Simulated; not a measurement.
## Run record: V₃S₄

System: V₃S₄, a measured crystal structure (space group C2/m); the cell holds 7 atoms. Sizeable forces remain on the atoms, so the positions aren't those of the computed minimum. Source: COD entry 1537894; it may be a high-temperature, high-pressure or metastable form.

Computed with a development build ahead of 0.2.0, DFT, PBE, PAW, plane waves, scalar-relativistic.

The input:

```yaml
crystal:
  lattice:
    - [6.2995, -1.641, 0.0]
    - [6.2995, 1.641, 0.0]
    - [-2.54059, 0.0, 5.28839]
  atoms:
    - { symbol: V, position: [0.744, 0.744, 0.697], spin: 2.0 }
    - { symbol: V, position: [0.256, 0.256, 0.303], spin: 2.0 }
    - { symbol: V, position: [0.0, 0.0, 0.0], spin: 2.0 }
    - { symbol: S, position: [0.113, 0.113, 0.453] }
    - { symbol: S, position: [0.887, 0.887, 0.547] }
    - { symbol: S, position: [0.64, 0.64, 0.972] }
    - { symbol: S, position: [0.36, 0.36, 0.028] }
magnetization:
  spin_polarized: true
hamiltonian:
  xc: pbe
  pseudopotentials: { kind: paw }
basis:
  ecutwfc: 420
kpoints:
  mp_grid: { grid: [6, 6, 4] }
scf:
  occupations: { method: fermi_dirac, width: 0.03 }
  lower_state_search: "off"
  algorithm: density_mixing
  max_iter: 50
  mixing: { algorithm: broyden, ndim: 2, beta: 0.9, preconditioner: kerker }
output:
  forces: true
  stress: true
```

The run was started with:
```sh
dft run input.yaml --threads 2 --pin off --max-ram 5120MiB --backend cpu --events-out ev --progress --plain --runs-dir out
```

Output (shortened):

```
Pseudopotentials: kind: paw
Pseudopotential: V, paw, valence charge 13, recommended cutoff 420 eV (normal), V.paw
Pseudopotential: S, paw, valence charge 6, recommended cutoff 420 eV (normal), S.paw
Functional definition: PBE
Crystal: 7 atoms, lattice volume = 109.337 Å³
Basis set: ecut = 420 eV, 2135 PW (Γ), exchange–correlation on 90×90×80 points (8 copies of the dense FFT grid, shifted against one another)
Bands: 42, of which v1, the nominal top of the filled ones, is band 32 counted from 1 (31 counted from 0)
Symmetry: 4 space group operations
Space group: C2/m (ITA 12), of the structure as read, at distance tolerance 4.8e-5 Å
Magnetic group: BNS 12.58 (UNI 65), of the structure as read, at distance tolerance 4.8e-5 Å
k-points: 47 of 144
Non-local potential: V, projectors of the file, l = 0: 3, l = 1: 2, l = 2: 3, l = 3: 1
Non-local potential: S, projectors of the file, l = 0: 2, l = 1: 2, l = 2: 2
Initial density: superposition of atomic densities (chi_scale 0.1, normalization cell, long waves kept (reshape's long-wave potential 0.04 eV rms))
Starting moments: Σ|m| = 6 μB on 3 of 7 sites
Initial wavefunctions: pseudopotential atomic-orbital guess
Functional: x = pbe(κ = 0.804, μ = 0.2195149727645171), c = pbe(β = 0.06672455060314922)
spin=Collinear: Kerker preconditioning applied to the charge; magnetization (m = ρ↑ − ρ↓) channel mixes plain (no charge-response kernel on spin).
SCF iter   1: F=—  HF=-12355.859530 eV  |F-HF|=—  |Δ(HF+E_count)|=         —  Δρ=8.00e-2 (↑5.22e-2 ↓8.00e-2)  dr2=3.66e1  dr2_m=7.09e-1  M=4.356 μB ∫|m|=5.403 μB  β_m=0.90  ethr=3.10e-3  ⟨swp⟩=7.2  Hψ=15725  notcnv=0
SCF iter   2: F=—  HF=-12362.469685 eV  |F-HF|=—  |Δ(HF+E_count)|=    6.61e0  Δρ=1.65e-1 (↑1.65e-1 ↓6.91e-2)  dr2=8.84e1  dr2_m=2.79e0  M=2.679 μB ∫|m|=2.916 μB  β_m=0.90  ethr=3.10e-3  ⟨swp⟩=4.3  Hψ=9960  notcnv=0  defer=321  κ⁻¹=1.0e0(r=1)
SCF iter   3: F=—  HF=-12355.879952 eV  |F-HF|=—  |Δ(HF+E_count)|=    6.59e0  Δρ=1.12e-1 (↑1.12e-1 ↓4.44e-2)  dr2=4.76e1  dr2_m=1.45e0  M=1.309 μB ∫|m|=1.604 μB  β_m=0.90  ethr=3.10e-3  ⟨swp⟩=3.8  Hψ=10044  notcnv=0  defer=230  κ⁻¹=8.1e-2(r=2)
SCF iter   4: F=—  HF=-12352.316787 eV  |F-HF|=—  |Δ(HF+E_count)|=    3.56e0  Δρ=2.00e-2 (↑1.04e-2 ↓2.00e-2)  dr2=1.77e0  dr2_m=7.00e-2  M=1.541 μB ∫|m|=1.717 μB  β_m=0.90  ethr=3.10e-3  ⟨swp⟩=3.1  Hψ=8920  notcnv=0  defer=199  κ⁻¹=2.5e-2(r=2)
SCF iter   5: F=—  HF=-12352.280288 eV  |F-HF|=—  |Δ(HF+E_count)|=   3.65e-2  Δρ=1.92e-2 (↑1.92e-2 ↓1.18e-2)  dr2=2.19e-1  dr2_m=2.30e-1  M=2.017 μB ∫|m|=2.146 μB  β_m=0.90  ethr=2.82e-3  ⟨swp⟩=2.1  Hψ=4703  notcnv=0  defer=208  κ⁻¹=5.0e-3(r=2)
SCF iter   6: F=—  HF=-12352.403688 eV  |F-HF|=—  |Δ(HF+E_count)|=   1.23e-1  Δρ=1.31e-2 (↑3.76e-3 ↓1.31e-2)  dr2=2.91e-1  dr2_m=5.74e-2  M=2.157 μB ∫|m|=2.325 μB  β_m=0.90  ethr=3.47e-4  ⟨swp⟩=3.2  Hψ=7326  notcnv=0  defer=217  κ⁻¹=6.4e-2(r=2)
SCF iter   7: F=—  HF=-12352.429811 eV  |F-HF|=—  |Δ(HF+E_count)|=   2.61e-2  Δρ=6.97e-3 (↑6.97e-3 ↓5.99e-3)  dr2=6.14e-3  dr2_m=4.11e-2  M=2.271 μB ∫|m|=2.468 μB  β_m=0.90  ethr=3.47e-4  ⟨swp⟩=2.3  Hψ=5178  notcnv=0  defer=219  κ⁻¹=5.8e-2(r=2)
SCF iter   8: F=—  HF=-12352.450053 eV  |F-HF|=—  |Δ(HF+E_count)|=   2.02e-2  Δρ=3.77e-3 (↑3.77e-3 ↓3.22e-3)  dr2=4.11e-3  dr2_m=1.15e-2  M=2.299 μB ∫|m|=2.519 μB  β_m=3.60  ethr=9.75e-6  ⟨swp⟩=2.5  Hψ=8036  notcnv=0  defer=220
Mixer restart at iter 8: flushing history
spin-set hold released at iteration 8 (site moments contracting): the magnetisation degrees of freedom join the quasi-Newton model from the next iteration; the mixer history was flushed
SCF iter   9: F=—  HF=-12352.430646 eV  |F-HF|=—  |Δ(HF+E_count)|=   1.94e-2  Δρ=5.36e-3 (↑5.36e-3 ↓5.27e-3)  dr2=1.23e-2  dr2_m=2.63e-2  M=2.283 μB ∫|m|=2.567 μB  β_m=3.60  ethr=6.53e-6  ⟨swp⟩=2.4  Hψ=7868  notcnv=0  defer=225  κ⁻¹=1.0e0(r=1)
SCF iter  10: F=—  HF=-12352.457225 eV  |F-HF|=—  |Δ(HF+E_count)|=   2.66e-2  Δρ=1.34e-3 (↑1.34e-3 ↓7.08e-4)  dr2=9.17e-4  dr2_m=9.70e-4  M=2.270 μB ∫|m|=2.527 μB  β_m=3.60  ethr=6.53e-6  ⟨swp⟩=2.2  Hψ=7609  notcnv=0  defer=222  κ⁻¹=5.2e-3(r=2)
SCF iter  11: F=—  HF=-12352.458133 eV  |F-HF|=—  |Δ(HF+E_count)|=   9.08e-4  Δρ=6.25e-4 (↑5.23e-4 ↓6.25e-4)  dr2=1.58e-3  dr2_m=1.47e-4  M=2.261 μB ∫|m|=2.511 μB  β_m=3.60  ethr=1.46e-6  ⟨swp⟩=2.0  Hψ=7019  notcnv=0  defer=222  κ⁻¹=5.4e-2(r=2)
SCF iter  12: F=—  HF=-12352.458371 eV  |F-HF|=—  |Δ(HF+E_count)|=   2.38e-4  Δρ=3.59e-4 (↑3.59e-4 ↓2.55e-4)  dr2=1.59e-4  dr2_m=6.53e-5  M=2.255 μB ∫|m|=2.511 μB  β_m=3.60  ethr=1.46e-6  ⟨swp⟩=2.0  Hψ=4459  notcnv=0  defer=222  κ⁻¹=4.7e-2(r=2)
SCF iter  13: F=—  HF=-12352.458442 eV  |F-HF|=—  |Δ(HF+E_count)|=   7.09e-5  Δρ=4.49e-4 (↑3.81e-4 ↓4.49e-4)  dr2=2.56e-4  dr2_m=1.41e-4  M=2.231 μB ∫|m|=2.500 μB  β_m=3.60  ethr=2.52e-7  ⟨swp⟩=2.0  Hψ=6767  notcnv=0  defer=222  κ⁻¹=1.6e-1(r=2)
[... 3 iterations left out ...]
SCF iter  17: F=—  HF=-12352.458798 eV  |F-HF|=—  |Δ(HF+E_count)|=   1.48e-5  Δρ=8.92e-5 (↑8.92e-5 ↓7.52e-5)  dr2=1.54e-5  dr2_m=3.81e-6  M=2.215 μB ∫|m|=2.478 μB  β_m=3.60  ethr=3.47e-8  ⟨swp⟩=2.4  Hψ=5640  notcnv=0  defer=222  κ⁻¹=1.6e-1(r=2)
SCF iter  18: F=—  HF=-12352.458819 eV  |F-HF|=—  |Δ(HF+E_count)|=   2.07e-5  Δρ=8.86e-5 (↑6.57e-5 ↓8.86e-5)  dr2=6.46e-6  dr2_m=5.07e-6  M=2.209 μB ∫|m|=2.473 μB  β_m=3.60  ethr=2.45e-8  ⟨swp⟩=2.0  Hψ=6407  notcnv=0  defer=222  κ⁻¹=4.2e-2(r=2)
SCF iter  19: F=—  HF=-12352.458832 eV  |F-HF|=—  |Δ(HF+E_count)|=   1.29e-5  Δρ=8.82e-5 (↑7.79e-5 ↓8.82e-5)  dr2=4.06e-6  dr2_m=6.28e-6  M=2.204 μB ∫|m|=2.469 μB  β_m=3.60  ethr=1.02e-8  ⟨swp⟩=2.0  Hψ=6737  notcnv=0  defer=222  κ⁻¹=2.2e-1(r=2)
SCF iter  20: F=—  HF=-12352.458835 eV  |F-HF|=—  |Δ(HF+E_count)|=   2.47e-6  Δρ=5.49e-5 (↑5.49e-5 ↓2.48e-5)  dr2=2.47e-6  dr2_m=1.26e-6  M=2.204 μB ∫|m|=2.469 μB  β_m=3.60  ethr=6.44e-9  ⟨swp⟩=2.0  Hψ=6618  notcnv=0  defer=222  κ⁻¹=1.9e-1(r=2)
SCF iter  21: F=—  HF=-12352.458841 eV  |F-HF|=—  |Δ(HF+E_count)|=   6.44e-6  Δρ=2.37e-5 (↑2.30e-5 ↓2.37e-5)  dr2=1.49e-6  dr2_m=2.63e-7  M=2.201 μB ∫|m|=2.465 μB  β_m=3.60  ethr=3.92e-9  ⟨swp⟩=2.0  Hψ=5739  notcnv=0  defer=222  κ⁻¹=7.9e-2(r=2)
SCF iter  22: F=—  HF=-12352.458844 eV  |F-HF|=—  |Δ(HF+E_count)|=   2.93e-6  Δρ=3.52e-5 (↑3.52e-5 ↓2.53e-5)  dr2=1.98e-6  dr2_m=5.82e-7  M=2.199 μB ∫|m|=2.464 μB  β_m=3.60  ethr=2.36e-9  ⟨swp⟩=2.3  Hψ=6487  notcnv=0  defer=222  κ⁻¹=7.5e-2(r=2)
SCF iter  23: F=—  HF=-12352.458846 eV  |F-HF|=—  |Δ(HF+E_count)|=   2.37e-6  Δρ=3.11e-5 (↑3.11e-5 ↓2.46e-5)  dr2=2.51e-7  dr2_m=7.11e-7  M=2.196 μB ∫|m|=2.462 μB  β_m=3.60  ethr=2.36e-9  ⟨swp⟩=2.0  Hψ=6629  notcnv=0  defer=222  κ⁻¹=1.0e-1(r=2)
SCF iter  24: F=—  HF=-12352.458847 eV  |F-HF|=—  |Δ(HF+E_count)|=   2.48e-7  Δρ=2.50e-5 (↑2.29e-5 ↓2.50e-5)  dr2=1.69e-7  dr2_m=5.15e-7  M=2.196 μB ∫|m|=2.461 μB  β_m=3.60  ethr=3.98e-10  ⟨swp⟩=2.0  Hψ=6587  notcnv=0  defer=222  κ⁻¹=2.7e-1(r=2)
SCF iter  25: F=—  HF=-12352.458848 eV  |F-HF|=—  |Δ(HF+E_count)|=   1.77e-6  Δρ=1.77e-5 (↑1.77e-5 ↓7.94e-6)  dr2=4.17e-7  dr2_m=1.10e-7  M=2.195 μB ∫|m|=2.460 μB  β_m=3.60  ethr=2.69e-10  ⟨swp⟩=2.4  Hψ=6793  notcnv=0  defer=222  κ⁻¹=8.6e-2(r=2)
SCF iter  26: F=—  HF=-12352.458848 eV  |F-HF|=—  |Δ(HF+E_count)|=   1.21e-7  Δρ=1.08e-5 (↑1.06e-5 ↓1.08e-5)  dr2=2.85e-7  dr2_m=5.73e-8  M=2.195 μB ∫|m|=2.460 μB  β_m=3.60  ethr=2.69e-10  ⟨swp⟩=2.0  Hψ=6615  notcnv=0  defer=222  κ⁻¹=1.6e-1(r=2)
SCF iter  27: F=—  HF=-12352.458849 eV  |F-HF|=—  |Δ(HF+E_count)|=   8.69e-7  Δρ=1.03e-5 (↑1.03e-5 ↓1.01e-5)  dr2=6.86e-8  dr2_m=8.44e-8  M=2.193 μB ∫|m|=2.458 μB  β_m=3.60  ethr=1.59e-10  ⟨swp⟩=9.0  Hψ=15979  notcnv=0  κ⁻¹=2.0e-2(r=2)
SCF iter  28: F=—  HF=-12352.458849 eV  |F-HF|=—  |Δ(HF+E_count)|=   1.80e-7  Δρ=1.44e-5 (↑1.44e-5 ↓1.18e-5)  dr2=4.14e-8  dr2_m=1.61e-7  M=2.193 μB ∫|m|=2.458 μB  β_m=3.60  ethr=1.09e-10  ⟨swp⟩=3.8  Hψ=10522  notcnv=0  κ⁻¹=3.9e-1(r=2)
SCF iter  29: F=—  HF=-12352.458849 eV  |F-HF|=—  |Δ(HF+E_count)|=   1.35e-7  Δρ=5.69e-6 (↑5.69e-6 ↓5.43e-6)  dr2=1.77e-8  dr2_m=2.26e-8  M=2.192 μB ∫|m|=2.458 μB  β_m=3.60  ethr=6.57e-11  ⟨swp⟩=3.1  Hψ=10283  notcnv=0  κ⁻¹=6.5e-2(r=2)
SCF iter  30: F=—  HF=-12352.458850 eV  |F-HF|=—  |Δ(HF+E_count)|=   2.26e-7  Δρ=7.43e-6 (↑7.43e-6 ↓2.97e-6)  dr2=8.56e-8  dr2_m=1.75e-8  M=2.192 μB ∫|m|=2.457 μB  β_m=3.60  ethr=2.81e-11  ⟨swp⟩=4.0  Hψ=10585  notcnv=0  κ⁻¹=2.3e-1(r=2)
SCF iter  31: F=—  HF=-12352.458850 eV  |F-HF|=—  |Δ(HF+E_count)|=   3.20e-9  Δρ=4.31e-6 (↑4.31e-6 ↓3.61e-6)  dr2=7.73e-9  dr2_m=1.16e-8  M=2.192 μB ∫|m|=2.457 μB  β_m=3.60  ethr=2.81e-11  ⟨swp⟩=3.0  Hψ=9867  notcnv=0  κ⁻¹=3.9e-2(r=2)
iter 32 did not close the SCF: its close was put off for a magnetic moment that had not settled (scf_convergence_deferred on its scf_iter line)
SCF iter  32: F=-12352.458850 eV  HF=-12352.458850 eV  |F-HF|=5.45e-8  |Δ(HF+E_count)|=   1.04e-7  Δρ=5.12e-6 (↑5.12e-6 ↓4.72e-6)  dr2=9.44e-9  dr2_m=2.14e-8  M=2.191 μB ∫|m|=2.457 μB  β_m=3.60  ethr=1.23e-11  ⟨swp⟩=3.8  Hψ=10427  notcnv=0  κ⁻¹=2.3e-1(r=2)
iter 33 did not close the SCF: its close was put off for a magnetic moment that had not settled (scf_convergence_deferred on its scf_iter line)
SCF iter  33: F=-12352.458850 eV  HF=-12352.458850 eV  |F-HF|=3.15e-8  |Δ(HF+E_count)|=   3.38e-8  Δρ=4.72e-6 (↑4.72e-6 ↓2.85e-6)  dr2=1.37e-8  dr2_m=1.21e-8  M=2.191 μB ∫|m|=2.456 μB  β_m=3.60  ethr=1.23e-11  ⟨swp⟩=1.0  Hψ=10987  notcnv=0  κ⁻¹=9.4e-2(r=2)
SCF iter  34: F=-12352.458850 eV  HF=-12352.458850 eV  |F-HF|=2.02e-8  |Δ(HF+E_count)|=   9.30e-9  Δρ=2.78e-6 (↑2.78e-6 ↓2.78e-6)  dr2=1.97e-8  dr2_m=3.89e-9  M=2.191 μB ∫|m|=2.456 μB  ethr=1.23e-11  ⟨swp⟩=1.0  Hψ=10622  notcnv=0
SCF 1 converged in 34 iterations: F = -12352.458850 eV  dr2 = 1.97e-8
  greatest PAW one-centre occupation: 1.000 electrons in one spin orbital (limit 2), on the V atom at site 1 (counted from 0), in its partial waves of l = 0
this state was not tested for a lower state beside it, because the mixer in use, unlike msr1, does not test its closes by its own steps (another_mixer; see scf.mixing.algorithm and scf.lower_state_search)
SCF converged after 34 iterations
Magnetization: 2.1910 μB (32.5955 up, 30.4045 down)
Absolute magnetization: 2.4742 μB (∫|ρ↑−ρ↓|, with the PAW one-centre terms)
Spin contamination: 0.0975 ħ² per cell (⟨S²⟩ above its minimum at these occupations)
Per-site moments (μB) at R_I (Å): [(0.1369, 0.9579), (0.1369, 0.9579), (1.5492, 0.9945), (-0.0165, 0.9579), (-0.0165, 0.9579), (-0.0198, 1.0172), (-0.0198, 1.0172)]
Free energy (F): -12352.458850 eV
Harris-Foulkes:  -12352.458850 eV  (|F-HF|=2.02e-8)
Internal energy: -12352.447333 eV  (E = F + TS)
E sigma→0 (E₀):  -12352.453091 eV
Entropy (-TS):   -0.011517 eV (-1.645 meV/atom)
Fermi energy:    11.674461 eV
--- Per-component energies (eV) ---
  E_band       = -559.652206
  E_kinetic    = 1441.437169
  E_local      = -4510.419223  (includes V_loc(G=0)·N_el)
  E_nonlocal   = -22.004199
  E_hartree    = 1997.960817
  E_xc         = -782.048466
  E_vxc        = -849.150775  (∫ρ·V_xc dr)
  E_paw        = -5741.256354  (= ΣΔE_a)
  E_vpaw       = -615.436842  (= ΣTr[D̂ρ^β])
  E_aug_tail   = 0.000799  (compensation charges beyond the density's cutoff)
  E_ewald      = -4736.117875
  E_smearing   = -0.011517  (= −TS)
  E_closure    = 0.000000  (closes the sum)
  Σ components = -12352.458850   (vs F -12352.458850, Δ=0.00e0)
--- Forces (eV/Å), atoms counted from 1 ---
  atom   1  V      0.19280576     0.00000000    -0.74390864
  atom   2  V     -0.19280576    -0.00000000     0.74390864
  atom   3  V      0.00000000     0.00000000    -0.00000000
  atom   4  S      0.06996146     0.00000000    -0.15741074
  atom   5  S     -0.06996146    -0.00000000     0.15741074
  atom   6  S     -0.37851719    -0.00000000     0.26654847
  atom   7  S      0.37851719     0.00000000    -0.26654847
  max |Σ_I F_I| component: 0.00e0 eV/Å
--- Stress (GPa, compression-positive) ---
       -0.242047       0.000000      -0.046340
        0.000000      -2.648327      -0.000000
       -0.046292      -0.000000      -1.283438
  P = ⅓ Tr σ = -1.3913 GPa (-13.913 kbar)
```

Only one magnetic start was run, with no search, so the state need not be the lowest.

The run took 42 s on 2 threads of Intel(R) Xeon(R) Platinum 8259CL CPU @ 2.50GHz (Skylake/Cascade Lake), with other jobs on the host, peak memory 0.67 GiB.
